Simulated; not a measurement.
# A vibration from a frozen displacement in BePd

The calculation used DFT r2SCAN, scalar-relativistic, plane waves, PAW. The runs took a 500 eV cutoff, a Γ-centred 16×16×16 mesh and Gaussian smearing (0.15 eV). No spin polarisation. Energies are free energies at this smearing, counted from the undisturbed cell; pressure is positive in compression.

The undisturbed cell (as given, not relaxed at this level; it stands at -0.1 GPa, and it needn't be the usual structure):

```xyz
2
Lattice="2.8130 0.0000 0.0000 0.0000 2.8130 0.0000 0.0000 0.0000 2.8130" Properties=species:S:1:pos:R:3 pbc="T T T"
Be    0.0000    0.0000    0.0000
Pd    1.4065    1.4065    1.4065
```

Every Pd atom is moved by x along the Cartesian unit vector (-0.577, -0.577, -0.577); the cell and all other atoms stay fixed. The cell's volume is 22.26 Å³; the moved atoms weigh 106.420 u together and the others 9.012 u. Some rows repeat others by symmetry and weren't run.

| x (Å) | ΔE (meV/cell) | total force on the moved atoms along the move (eV/Å) | pressure (GPa) |
| --- | --- | --- | --- |
| -0.2000 | 88.74 | 0.9298 | 2.1725 |
| -0.1750 | 67.18 | 0.7959 | 1.6276 |
| -0.1500 | 48.88 | 0.6703 | 1.1604 |
| -0.1250 | 33.67 | 0.5496 | 0.7681 |
| -0.1000 | 21.40 | 0.4339 | 0.4495 |
| -0.0750 | 11.98 | 0.3222 | 0.2031 |
| -0.0500 | 5.30 | 0.2132 | 0.0278 |
| -0.0250 | 1.32 | 0.1062 | -0.0770 |
| 0.0000 | 0.00 | 0.0000 | -0.1119 |
| 0.0250 | 1.32 | -0.1062 | -0.0770 |
| 0.0500 | 5.30 | -0.2132 | 0.0278 |
| 0.0750 | 11.98 | -0.3222 | 0.2031 |
| 0.1000 | 21.40 | -0.4339 | 0.4495 |
| 0.1250 | 33.67 | -0.5496 | 0.7681 |
| 0.1500 | 48.88 | -0.6703 | 1.1604 |
| 0.1750 | 67.18 | -0.7959 | 1.6276 |
| 0.2000 | 88.74 | -0.9298 | 2.1725 |

Task: What frequency belongs to this motion?

Result: The force constant is k = −dF/dx = 4.247 eV/Å², from the parabola through x = -0.0250, 0 and 0.0250. In every cell the moved atoms swing against the rest, so the mass is μ = m₁m₂/(m₁ + m₂) = 8.309 u, and ν̃ = 521.5 cm⁻¹ × √(|k|/μ) = 373 cm⁻¹. To first order in x, and within 1 %, the force on every atom lies along the move and, within each of the two groups, in proportion to the atom's mass, so this is itself a mode at the zone centre of this cell.

Task: How far does the harmonic law reach?

Result: At x = -0.200 Å, kx²/2 = 84.94 meV against the computed 88.74 meV (+4.5 %): the well is still close to harmonic there.

Task: The pressure changes with x². What does that say about the frequency under compression?

Result: With E = k(V)x²/2, k ∝ V^(−2γ) and x scaling with the cell as V^(1/3), P − P0 = −∂E/∂V = (2γ − 2/3) ΔE/V. At x = 0.0500 Å, V(P − P0) = 22.26 × 0.13977 / 160.2 eV = 19.42 meV and ΔE = 5.30 meV, so γ = 1/3 + V(P − P0)/(2ΔE) = 2.16. This is the Grüneisen parameter of the motion under uniform scaling of the cell: shrinking the cell evenly by 1 % in volume raises the frequency by about 2.16 %.

In a metal these slopes depend on the k mesh and the smearing.

Cost: 9 of the runs behind this (r2SCAN single point; inputs of 2 atoms) took 7.8 to 32 s of wall time each (median 24 s), on one thread of Arm Neoverse V2. Launch command: `dft run input.yaml --threads 1 --pin off --max-ram 2560MiB --backend cpu --events-out ev --progress --plain --runs-dir out`. The hosts were shared, and the program was a development build.
